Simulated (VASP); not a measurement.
# ScS (Fm-3m) in VASP: single point with PBE

Aim: the single point of ScS with PBE.

All numbers are computed with VASP 6.6.1; they aren't measurements. Logs are shortened: lines on timing, memory, paths and dates and some standing lists are left out, and cuts for length are marked.

## (1) The cell of the first run

It takes space group Fm-3m (No. 225, cubic). Conventional cell: a = 5.217 Å, b = 5.217 Å, c = 5.217 Å, α = 90.00°, β = 90.00°, γ = 90.00°. Sc (site symmetry m-3m) is surrounded by 6 S at 2.61 Å. Around S (site symmetry m-3m) lie 6 Sc at 2.61 Å.

## (2) Single point, PBE (all atoms moved at random, sigma 0.1 Å a component; relaxed back)

Contents of INCAR:

```
PREC = Accurate ; ENCUT = 520
EDIFF = 1E-6 ; ISMEAR = 0
SIGMA = 0.15 ; LREAL = False
LASPH = True ; NELM = 100
ALGO = Fast ; ISIF = 2
LWAVE = False ; LCHARG = True
GGA = PE ; LELF = True
LVHAR = True ; NBANDS = 16
```

Contents of KPOINTS:

```
Automatic mesh
0
Gamma
  12 12 12
```

Contents of POSCAR:

```
ScS
1.0
    0.0000005266      2.6083801040      2.6083689003
    2.6083810411      0.0000007305      2.6083686965
    2.6083817909      2.6083806500     -0.0000000193
Sc S
1 1
Direct
    0.5000144309      0.4999862127      0.4999997751
   -0.0000144309      0.0000137873      0.0000002249
```

Potentials or basis: VASP PAW PBE potentials, release 64 (Sc_sv, S).

Started as:

```console
$ cat potpaw_PBE.64/Sc_sv/POTCAR potpaw_PBE.64/S/POTCAR > POTCAR
$ mpirun -np 1 vasp_std > vasp.out
```

OUTCAR:

```text
PREC = Accurate
   ENCUT = 520
   EDIFF = 1E-6
   ISMEAR = 0
   LREAL = False
   LASPH = True
   NELM = 100
   ISIF = 2
   GGA = PE

 ion  position               nearest neighbor table
   1  0.500  0.500  0.500-   2 2.61   2 2.61   2 2.61   2 2.61   2 2.61   2 2.61
   2  1.000  0.000  0.000-   1 2.61   1 2.61   1 2.61   1 2.61   1 2.61   1 2.61

  LATTYP: Found a face centered cubic cell.
 ALAT       =     5.2167497376

  Lattice vectors:

 A1 = (   0.0000005266,   2.6083801040,   2.6083689003)
 A2 = (   2.6083810411,   0.0000007305,   2.6083686965)
 A3 = (   2.6083817909,   2.6083806500,  -0.0000000193)

Analysis of symmetry for initial positions (statically):
=====================================================================
 Subroutine PRICEL returns:
 Original cell was already a primitive cell.

 Routine SETGRP: Setting up the symmetry group for a
 face centered cubic supercell.

 Subroutine GETGRP returns: Found  4 space group operations
 (whereof  4 operations were pure point group operations)
 out of a pool of 48 trial point group operations.

The static configuration has the point symmetry C_2v.

Analysis of symmetry for dynamics (positions and initial velocities):
=====================================================================
 Subroutine PRICEL returns:
 Original cell was already a primitive cell.

 Routine SETGRP: Setting up the symmetry group for a
 face centered cubic supercell.

 Subroutine GETGRP returns: Found  4 space group operations
 (whereof  4 operations were pure point group operations)
 out of a pool of 48 trial point group operations.

The dynamic configuration has the point symmetry C_2v.

 Subroutine INISYM returns: Found  4 space group operations
 (whereof  4 operations are pure point group operations),
 and found     1 'primitive' translations

----------------------------------------------------------------------------------------

                                     Primitive cell

  volume of cell :      35.4929

  direct lattice vectors                    reciprocal lattice vectors
     0.000000527  2.608380104  2.608368900    -0.191689815  0.191689900  0.191690669
     2.608381041  0.000000731  2.608368696     0.191689832 -0.191689914  0.191690699
     2.608381791  2.608380650 -0.000000019     0.191689721  0.191689820 -0.191690682

  length of vectors
     3.688798597  3.688799115  3.688808098     0.332017041  0.332017076  0.332016948

  position of ions in fractional coordinates (direct lattice)
     0.500014431  0.499986213  0.499999775
     0.999985569  0.000013787  0.000000225

  ion indices of the primitive-cell ions
   primitive index   ion index
                 1           1
                 2           2

----------------------------------------------------------------------------------------

 KPOINTS: Automatic mesh

Automatic generation of k-mesh.
 Grid dimensions read from file:
 generate k-points for:   12   12   12

 Generating k-lattice:

  Cartesian coordinates                     Fractional coordinates (reciprocal lattice)
    -0.015974151  0.015974158  0.015974222     0.083333333  0.000000000  0.000000000
     0.015974153 -0.015974159  0.015974225     0.000000000  0.083333333  0.000000000
     0.015974143  0.015974152 -0.015974224     0.000000000  0.000000000  0.083333333

  Length of vectors
     0.027668087  0.027668090  0.027668079

  Shift w.r.t. Gamma in fractional coordinates (k-lattice)
     0.000000000  0.000000000  0.000000000

 Subroutine IBZKPT returns following result:
 ===========================================

 Found    280 irreducible k-points:

 Following reciprocal coordinates:
            Coordinates               Weight
  0.000000  0.000000  0.000000      1.000000
  0.083333  0.000000 -0.000000      4.000000
 -0.000000 -0.000000  0.083333      4.000000
  0.166667  0.000000  0.000000      4.000000
 -0.000000  0.000000  0.166667      4.000000
  0.250000  0.000000 -0.000000      4.000000
[... 16 lines left out ...]
  0.083333  0.083333 -0.166667      4.000000
  0.333333  0.083333 -0.000000      4.000000
 [... further k-points ...]
   k-points           NKPTS =    280   k-points in BZ     NKDIM =    280   number of bands    NBANDS=     16
   number of dos      NEDOS =    301   number of ions     NIONS =      2
   total plane-waves  NPLWV =  21952
   dimension x,y,z NGX =    28 NGY =   28 NGZ =   28
   dimension x,y,z NGXF=    56 NGYF=   56 NGZF=   56
   ions per type =               1   1
   NGX,Y,Z   is equivalent  to a cutoff of  12.62, 12.62, 12.62 a.u.
   NGXF,Y,Z  is equivalent  to a cutoff of  25.24, 25.24, 25.24 a.u.
 SYSTEM =  unknown system
   PREC   = accura    normal or accurate (medium, high low for compatibility)
   ISTART =      0    job   : 0-new  1-cont  2-samecut
   ICHARG =      2    charge: 1-file 2-atom 10-const
   ISPIN  =      1    spin polarized calculation?
   LNONCOLLINEAR =      F non collinear calculations
   LSORBIT =      F    spin-orbit coupling
   LASPH  =      T    aspherical Exc in radial PAW
   ENCUT  =  520.0 eV  38.22 Ry    6.18 a.u.   6.86  6.86  6.86*2*pi/ulx,y,z
   NELM   =    100;   NELMIN=  2; NELMDL= -5     # of ELM steps
   EDIFF  = 0.1E-05   stopping-criterion for ELM
   LREAL  =      F    real-space projection
   EDIFFG = 0.1E-04   stopping-criterion for IOM
   NSW    =      0    number of steps for IOM
   IBRION =     -1    ionic relax: 0-MD 1-quasi-New 2-CG
   NFREE  =      0    steps in history (QN), initial steepest desc. (CG)
   ISIF   =      2    stress and relaxation
   ISYM   =      2    0-nonsym 1-usesym 2-fastsym
   POTIM  = 0.5000    time-step for ionic-motion
   TEBEG  =    0.0;   TEEND  =   0.0 temperature during run
   PSTRESS=    0.0 pullay stress
   NELECT =      17.0000    total number of electrons
   NUPDOWN=      -1.0000    fix difference up-down
   EMIN   =  10.00;   EMAX   =-10.00  energy-range for DOS
   EFERMI =   0.00;   METHOD = LEGACY
   ISMEAR =     0;   SIGMA  =   0.15  broadening in eV -4-tet -1-fermi 0-gaus
   EFERMI_NEDOS =   21; number of points for ismear=-14 and -15
   IALGO  =     68    algorithm
   IMIX   =      4    mixing-type and parameters
     AMIX     =   0.40;   BMIX     =  1.00
     AMIX_MAG =   1.60;   BMIX_MAG =  1.00
  volume/ion in A,a.u.               =      17.75       119.76
  Fermi-wavevector in a.u.,A,eV,Ry     =   1.280887  2.420526 22.322693  1.640672
  Thomas-Fermi vector in A             =   2.413289
   LORBIT       =      0    0 simple, 1 ext, 2 COOP (PROOUT), +10 PAW based schemes
   GGA     = PE    functional components
   LHFCALC =     F    Hartree Fock is set to
   AEXX    =    0.0000 exact exchange contribution
   IVDW    =     0    specifies the selected vdW correction
   LEPSILON=     F    determine dielectric tensor
   LRPA    =     F    only Hartree local field effects (RPA)
 non-spin polarized calculation
 RMM-DIIS sequential band-by-band and
 Gauss-broadening in eV      SIGMA  =   0.15
  energy-cutoff  :      520.00
  volume of cell :       35.49
 maximum number of plane-waves:       982
   NGX = 13   NGY = 13   NGZ = 13

 number of electron      17.0000004 magnetization

 Free energy of the ion-electron system (eV)
  ---------------------------------------------------
  ext. energy  EPLUGINS =         0.00000000
  ---------------------------------------------------
  free energy    TOTEN  =       -14.12232395 eV

  energy without entropy =      -14.11293089  energy(sigma->0) =      -14.11762742

 E-fermi :   7.5399     XC(G=0): -10.7585

 val. band max:        7.4830150192   @ k =   0.0000  -0.0833   0.0833
 cond. band min:       7.5848095219   @ k =   0.0833   0.0833  -0.0000
 fundamental gap:      0.1017945027
 Fermi energy:         7.5398751078

 k-point     1 :       0.0000    0.0000    0.0000
  band No.  band energies     occupation
      1     -42.8621      2.00000
      2     -21.4704      2.00000
      3     -21.4704      2.00000
      4     -21.4704      2.00000
      5      -7.9726      2.00000
      6       4.5100      2.00000
[... 8 lines left out ...]
     15      16.1500      0.00000
     16      17.7011      0.00000

 k-point     2 :       0.0833    0.0000   -0.0000
  band No.  band energies     occupation
      1     -42.8611      2.00000
      2     -21.4824      2.00000
      3     -21.4715      2.00000
      4     -21.4715      2.00000
      5      -7.8977      2.00000
      6       4.0285      2.00000
[... 8 lines left out ...]
     15      15.9966      0.00000
     16      17.5967      0.00000

 k-point     3 :      -0.0000   -0.0000    0.0833
  band No.  band energies     occupation
      1     -42.8611      2.00000
      2     -21.4824      2.00000
      3     -21.4715      2.00000
      4     -21.4715      2.00000
      5      -7.8977      2.00000
      6       4.0285      2.00000
[... 8 lines left out ...]
     15      15.9967      0.00000
     16      17.6259      0.00000

 k-point     4 :       0.1667    0.0000    0.0000
  band No.  band energies     occupation
      1     -42.8584      2.00000
      2     -21.5148      2.00000
      3     -21.4744      2.00000
      4     -21.4744      2.00000
      5      -7.6848      2.00000
      6       3.0129      2.00000
[... 8 lines left out ...]
     15      15.4796      0.00000
     16      17.0780      0.00000
[... 324 lines left out ...]
 k-point    22 :       0.0833    0.0000    0.2500
  band No.  band energies     occupation
      1     -42.8552      2.00000
      2     -21.5447      2.00000
      3     -21.4831      2.00000
      4     -21.4789      2.00000
      5      -7.4406      2.00000
      6       2.1426      2.00000
[... 8 lines left out ...]
     15      15.2192      0.00000
     16      16.3048      0.00000

 k-point    23 :       0.0833    0.0833   -0.1667
  band No.  band energies     occupation
      1     -42.8552      2.00000
      2     -21.5447      2.00000
      3     -21.4831      2.00000
      4     -21.4789      2.00000
      5      -7.4406      2.00000
      6       2.1426      2.00000
[... 8 lines left out ...]
     15      15.2197      0.00000
     16      16.3024      0.00000

 k-point    24 :       0.3333    0.0833   -0.0000
  band No.  band energies     occupation
      1     -42.8515      2.00000
      2     -21.5869      2.00000
      3     -21.4871      2.00000
      4     -21.4836      2.00000
      5      -7.1115      2.00000
      6       1.2610      2.00000
[... 8 lines left out ...]
     15      15.0631      0.00000
     16      15.4764      0.00000

 [... further k-points ...]

------------------------ aborting loop because EDIFF is reached ----------------------------------------

  FORCE on cell =-STRESS in cart. coord.  units (eV):
  Direction    XX          YY          ZZ          XY          YZ          ZX
  --------------------------------------------------------------------------------------
  -------------------------------------------------------------------------------------
  Total        0.0652822      0.0652821      0.0654522      0.0000537      0.0000000     -0.0000000
  in kB        2.9468934      2.9468909      2.9545654      0.0024225      0.0000002     -0.0000003
  external PRESSURE =       2.9494499 kB  Pullay stress =       0.0000000 kB

 VOLUME and BASIS-vectors are now :
 -----------------------------------------------------------------------------
  energy-cutoff  :      520.00
  volume of cell :       35.49
      direct lattice vectors                 reciprocal lattice vectors
     0.000000527  2.608380104  2.608368900    -0.191689815  0.191689900  0.191690669
     2.608381041  0.000000731  2.608368696     0.191689832 -0.191689914  0.191690699
     2.608381791  2.608380650 -0.000000019     0.191689721  0.191689820 -0.191690682

 POSITION                                       TOTAL-FORCE (eV/Angst)
 -----------------------------------------------------------------------------------
      2.60835      2.60842      2.60837         0.000472     -0.000472     -0.000000
      0.00004      2.60834      2.60837        -0.000472      0.000472      0.000000
 -----------------------------------------------------------------------------------
    total drift:                               -0.000162     -0.000160     -0.001071

  FREE ENERGIE OF THE ION-ELECTRON SYSTEM (eV)
  ---------------------------------------------------
  free  energy   TOTEN  =       -14.1223239466 eV

  energy  without entropy=      -14.1129308904  energy(sigma->0) =      -14.11762742
```

Run time: 4.6 min. Hardware: 1 thread of Intel Xeon Platinum 8375C at 2.90GHz (Ice Lake), shared host; peak memory 0.28 GiB.

Results:

- Free energy: -14.1223 eV
- Pressure: 0.3 GPa
- Band gap on the k mesh: none (metal or under the smearing width)
